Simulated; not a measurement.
# Two inputs for AlN with Sr replacing Al

This input was run with an electronic-structure code:

```yaml
crystal:
  lattice:
    - [9.339, 0.0, 0.0]
    - [-3.113, 5.391874164, 0.0]
    - [0.0, 0.0, 9.962]
  atoms:
    - { symbol: Sr, position: [0.1220798201, 0.3428481675, -0.0053601443], spin: 1.0 }
    - { symbol: Al, position: [0.1104118043, 0.3328944986, 0.4962036933] }
    - { symbol: Al, position: [0.107012578, 0.8312618586, 0.0037191864] }
    - { symbol: Al, position: [0.1073448978, 0.8304768463, 0.4991957227] }
    - { symbol: Al, position: [0.4500428118, 0.3288268485, 0.0005678112] }
    - { symbol: Al, position: [0.4478409131, 0.3348337785, 0.4991284716] }
    - { symbol: Al, position: [0.4554570054, 0.8530998984, -0.001464778] }
    - { symbol: Al, position: [0.4491361302, 0.8382385007, 0.4995394428] }
    - { symbol: Al, position: [0.7779920744, 0.3323050849, -0.000119556] }
    - { symbol: Al, position: [0.7765827372, 0.3349932057, 0.5000136735] }
    - { symbol: Al, position: [0.7684497244, 0.8250263506, -0.001510918] }
    - { symbol: Al, position: [0.7748527129, 0.8277698868, 0.500491738] }
    - { symbol: Al, position: [0.2226457866, 0.1650980015, 0.2603983304] }
    - { symbol: Al, position: [0.2258820786, 0.1607971429, 0.7372604064] }
    - { symbol: Al, position: [0.2232592258, 0.6693892408, 0.2599651527] }
    - { symbol: Al, position: [0.2267281867, 0.6796232981, 0.7374321549] }
    - { symbol: Al, position: [0.5556806071, 0.1668664301, 0.248874571] }
    - { symbol: Al, position: [0.5588136231, 0.1708434605, 0.7502394938] }
    - { symbol: Al, position: [0.5535128287, 0.6654187876, 0.2483739954] }
    - { symbol: Al, position: [0.5547675212, 0.6654349866, 0.7494985469] }
    - { symbol: Al, position: [0.8854505849, 0.1627883576, 0.2583472911] }
    - { symbol: Al, position: [0.8818156579, 0.1603951821, 0.7447033959] }
    - { symbol: Al, position: [0.8865864518, 0.6651650783, 0.2490233861] }
    - { symbol: Al, position: [0.8882023956, 0.6658674939, 0.7496915652] }
    - { symbol: "N", position: [0.1101321403, 0.3325729781, 0.2284318382] }
    - { symbol: "N", position: [0.11229927, 0.3347849084, 0.6955947609] }
    - { symbol: "N", position: [0.11106157, 0.8333597362, 0.1931907748] }
    - { symbol: "N", position: [0.1050643457, 0.8289681206, 0.6849921675] }
    - { symbol: "N", position: [0.4412292245, 0.3304379116, 0.1907987021] }
    - { symbol: "N", position: [0.4491161059, 0.3361827846, 0.6871321727] }
    - { symbol: "N", position: [0.442015849, 0.8325334845, 0.1894487634] }
    - { symbol: "N", position: [0.4510453896, 0.8398033272, 0.688018646] }
    - { symbol: "N", position: [0.7785392566, 0.3319822596, 0.1910705489] }
    - { symbol: "N", position: [0.777867176, 0.337487373, 0.6881138173] }
    - { symbol: "N", position: [0.7759628841, 0.8325654003, 0.1899619614] }
    - { symbol: "N", position: [0.7752230675, 0.8260493928, 0.6892307344] }
    - { symbol: "N", position: [0.2247487229, 0.1640206786, 0.4490475179] }
    - { symbol: "N", position: [0.2444962845, 0.1295464893, 0.9233478471] }
    - { symbol: "N", position: [0.2256238448, 0.6738194549, 0.4490226237] }
    - { symbol: "N", position: [0.2471819291, 0.7417130395, 0.9235717371] }
    - { symbol: "N", position: [0.5566869262, 0.1680999774, 0.4378563708] }
    - { symbol: "N", position: [0.5643773456, 0.1800010815, 0.9402030061] }
    - { symbol: "N", position: [0.5544324123, 0.6655789889, 0.4379711462] }
    - { symbol: "N", position: [0.5443486154, 0.6555569078, 0.9410388014] }
    - { symbol: "N", position: [0.8833714492, 0.1613953996, 0.4485709347] }
    - { symbol: "N", position: [0.8525950302, 0.1356490315, 0.9290132483] }
    - { symbol: "N", position: [0.887411383, 0.6658936956, 0.4379261559] }
    - { symbol: "N", position: [0.8889531984, 0.6674723587, 0.9422330903] }
magnetization:
  spin_polarized: true
kpoints:
  mp_grid: { grid: [3, 4, 2] }
scf:
  occupations: { method: fermi_dirac, width: 0.01 }
  initial_density: { chi_scale: 0.3 }
hamiltonian:
  xc: pbe
  pseudopotentials: { kind: paw }
output:
  forces: true
  stress: true
  populations: true
  efg:
    quadrupole_moments_barn: { Sr: 0.305, Al: 0.1466, "N": 0.02044 }
    contact_densities: true
```

It converged. Of its output the block on the nuclei alone is shown, without the SCF iterations, energies, forces and stress (one atom of each set, the first 14 sets):

```
--- PAW observables at the nuclei: V_zz in 10²¹ V/m², potentials from the cell's mean, atoms counted from 1 ---
  atom   1  Sr V_zz =    -4.421614   η = 0.3576   by run symmetry: allowed   C_q = -32.6088 MHz
            electrostatic potential = -5512.194723 V   contact ρ = 401079.016154 e/Å³   contact ρ_s (e/Å³): all electrons +1.634825, valence +1.629831
  atom   2  Al V_zz =    +2.020171   η = 0.0929   by run symmetry: allowed   C_q = +7.1610 MHz
            electrostatic potential = -1231.324221 V   contact ρ = 10081.299047 e/Å³   contact ρ_s (e/Å³): all electrons +0.000354, valence +0.000287
  atom   3  Al V_zz =    -2.120415   η = 0.6442   by run symmetry: allowed   C_q = -7.5164 MHz
            electrostatic potential = -1231.985610 V   contact ρ = 10081.880261 e/Å³   contact ρ_s (e/Å³): all electrons -0.153217, valence -0.154173
  atom   4  Al V_zz =    -0.276544   η = 0.3234   by run symmetry: allowed   C_q = -0.9803 MHz
            electrostatic potential = -1232.055091 V   contact ρ = 10081.625273 e/Å³   contact ρ_s (e/Å³): all electrons -0.005520, valence -0.005564
  atom   5  Al V_zz =    -1.256741   η = 0.4510   by run symmetry: allowed   C_q = -4.4549 MHz
            electrostatic potential = -1232.127820 V   contact ρ = 10081.831172 e/Å³   contact ρ_s (e/Å³): all electrons -0.072573, valence -0.073082
  atom   6  Al V_zz =    +0.225897   η = 0.4754   by run symmetry: allowed   C_q = +0.8008 MHz
            electrostatic potential = -1231.899184 V   contact ρ = 10081.598405 e/Å³   contact ρ_s (e/Å³): all electrons -0.001249, valence -0.001277
  atom   7  Al V_zz =    -1.295389   η = 0.4107   by run symmetry: allowed   C_q = -4.5919 MHz
            electrostatic potential = -1231.812588 V   contact ρ = 10081.686423 e/Å³   contact ρ_s (e/Å³): all electrons -0.070168, valence -0.070663
  atom   8  Al V_zz =    +0.265770   η = 0.3787   by run symmetry: allowed   C_q = +0.9421 MHz
            electrostatic potential = -1231.843500 V   contact ρ = 10081.581966 e/Å³   contact ρ_s (e/Å³): all electrons -0.001112, valence -0.001142
  atom   9  Al V_zz =    +1.582490   η = 0.3485   by run symmetry: allowed   C_q = +5.6096 MHz
            electrostatic potential = -1232.278911 V   contact ρ = 10081.761923 e/Å³   contact ρ_s (e/Å³): all electrons -0.014824, valence -0.015002
  atom  10  Al V_zz =    +0.317278   η = 0.7958   by run symmetry: allowed   C_q = +1.1247 MHz
            electrostatic potential = -1231.910355 V   contact ρ = 10081.599445 e/Å³   contact ρ_s (e/Å³): all electrons -0.000141, valence -0.000157
  atom  11  Al V_zz =    -1.550809   η = 0.5902   by run symmetry: allowed   C_q = -5.4973 MHz
            electrostatic potential = -1231.856904 V   contact ρ = 10081.594473 e/Å³   contact ρ_s (e/Å³): all electrons -0.000119, valence -0.000353
  atom  12  Al V_zz =    -0.266292   η = 0.7125   by run symmetry: allowed   C_q = -0.9439 MHz
            electrostatic potential = -1231.850444 V   contact ρ = 10081.584613 e/Å³   contact ρ_s (e/Å³): all electrons -0.000149, valence -0.000165
  atom  13  Al V_zz =    -1.142696   η = 0.6876   by run symmetry: allowed   C_q = -4.0506 MHz
            electrostatic potential = -1231.829728 V   contact ρ = 10081.617632 e/Å³   contact ρ_s (e/Å³): all electrons -0.002322, valence -0.002342
  atom  14  Al V_zz =    +1.475437   η = 0.5692   by run symmetry: allowed   C_q = +5.2301 MHz
            electrostatic potential = -1231.846240 V   contact ρ = 10081.561920 e/Å³   contact ρ_s (e/Å³): all electrons -0.057812, valence -0.058164
```

(1) Can these gradients be trusted, and how do they compare with a run on standard settings?

## Answers

(1) They agree with the standard run. Against the standard input the change is `scf.initial_density.chi_scale`: not typed → 0.3. A site carries the number of its first atom; V_zz in 10²¹ V/m².

| site | atom | V_zz standard | η standard | V_zz here | η here |
| --- | --- | --- | --- | --- | --- |
| Sr | 1 | -4.42 | 0.36 | -4.42 | 0.36 |
| Al5 | 5 | -1.26 | 0.45 | -1.26 | 0.45 |
| Al9 | 9 | 1.58 | 0.35 | 1.58 | 0.35 |
| Al11 | 11 | -1.55 | 0.59 | -1.55 | 0.59 |
| Al22 | 22 | 0.62 | 0.51 | 0.62 | 0.51 |
| Al23 | 23 | 0.29 | 0.87 | 0.29 | 0.87 |
| Al24 | 24 | 0.81 | 0.14 | 0.81 | 0.14 |
| N25 | 25 | -2.56 | 0.10 | -2.56 | 0.10 |
| N38 | 38 | 3.64 | 0.23 | 3.64 | 0.23 |
| N40 | 40 | 3.55 | 0.11 | 3.55 | 0.11 |
| N46 | 46 | -2.51 | 0.04 | -2.51 | 0.04 |
| N48 | 48 | 0.58 | 0.67 | 0.58 | 0.67 |

No V_zz moves by more than 0.01. The table leaves out 36 of the 48 sites, with |V_zz| up to 2.13; their tensors move by 0.01 at most along any direction. The statements above cover all sites. Mixing, solver and start steer the path to self-consistency, not the state that is reached here.

On the reference run: The defect repeats with the cell of 48 atoms, so it feels its images: sites between two images don't show the values beside a lone defect, and zeros or small values of η there can come from the images' arrangement. Al and N carry a gradient in the pure host already, so the values there aren't the defect's effect alone. The centre was started off its lattice site, so that it could distort. Without spin–orbit coupling (the program notes it for Sr) the gradients can shift by some per cent, and by up to a factor of two as the program warns. With a gap of 0.8 eV on this mesh, small gradients can still move by 0.1 × 10²¹ V/m² or more as the k-mesh gets denser. The cell keeps the host's lattice, and with the defect in it the PBE pressure is 10 GPa. The run lost most of its start moments on Sr; a state with other moments may lie lower.

Run times: of two timed runs behind this (inputs of 48 atoms), the shorter took 85 s of wall time and the longer 8.8 min, on 4 threads of Arm Neoverse V1 or Intel Xeon 6975P-C (Granite Rapids). Launch command: `dft run input.yaml --threads 4 --pin off --max-ram 10240MiB --backend cpu --events-out ev --progress --plain --runs-dir out`. The machines were shared, so the times are rough. The program was a development build.
